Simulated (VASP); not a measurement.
TaSe2:

```
Ta Se
1.0
     3.50985    0.00000    0.00000
    -1.75492    3.03962    0.00000
     0.00000    0.00000    6.59960
Ta Se
1 2
Direct
  0.00000 0.00000 0.00000
  0.33333 0.66667 0.24661
  0.66667 0.33333 0.75339
```

The cell is a database's computed one.

- Program: VASP 6.6.1
- Task: relaxation of cell and atoms
- Functional: PW91
- Potentials or basis: VASP PAW PBE potentials, release 64 (Ta_pv, Se)
- Cutoff: 600 eV
- k mesh: 9 × 9 × 4
- Occupations: fermi-dirac, width 0.05 eV
- Spin: no spin polarisation

At the start: pressure 1.8 GPa; volume 23.47 Å³/atom.

Question: Where does the relaxation end?

Answer: Over 21 steps the energy falls by 3.9 meV/atom and the volume is 24.01 Å³/atom (+2.3 %); space group P-3m1 (No. 164, to 0.05 Å).

Step by step:
```
step  energy change (eV)  largest force (eV/Å)  pressure (GPa)  volume (Å³)
   1              0.0000                0.3702            1.78        70.41
   2              0.0121                0.4737           -3.07        73.09
   3             -0.0097                0.0194           -0.26        71.46
   4             -0.0111                0.0026           -0.12        71.24
   5             -0.0114                0.0162           -0.02        71.09
   6             -0.0114                0.0174           -0.01        71.08
   7             -0.0114                0.0185           -0.01        71.07
   8             -0.0114                0.0050            0.07        71.06
   9             -0.0114                0.0031            0.08        71.06
  10             -0.0115                0.0034            0.08        71.08
  11             -0.0115                0.0040            0.06        71.13
  12             -0.0116                0.0053            0.02        71.24
  13             -0.0116                0.0079           -0.04        71.47
  14             -0.0116                0.0128           -0.17        71.92
  15             -0.0117                0.0100           -0.11        71.68
  16             -0.0117                0.0069           -0.09        71.70
  17             -0.0117                0.0025           -0.04        71.76
  18             -0.0117                0.0214            0.07        71.87
  19             -0.0117                0.0164            0.04        71.84
  20             -0.0118                0.0132            0.03        71.89
  21             -0.0118                0.0027           -0.01        72.04
```

Final structure:
```xyz
3
Lattice="3.5045 0.0000 0.0000 -1.7523 3.0350 0.0000 0.0000 0.0000 6.7727" Properties=species:S:1:pos:R:3 pbc="T T T"
Ta   -1.7523    3.0350    0.0000
Se    0.0000    2.0233    1.6580
Se    1.7523    1.0117    5.1147
```

Caveat: the PAW data sets were made with another functional, which shifts forces and pressure a little; this functional lacks dispersion, which binds the layers, so the pressure and a relaxed spacing across them are unreliable.

Time and hardware: the PW91 cell relaxation behind this (3 atoms in its input) took 7.4 min of wall time on one MPI rank of Intel Xeon Platinum 8488C (Sapphire Rapids). The command was `mpirun -np 1 vasp_std > vasp.out`. The host was shared, so the time is rough.
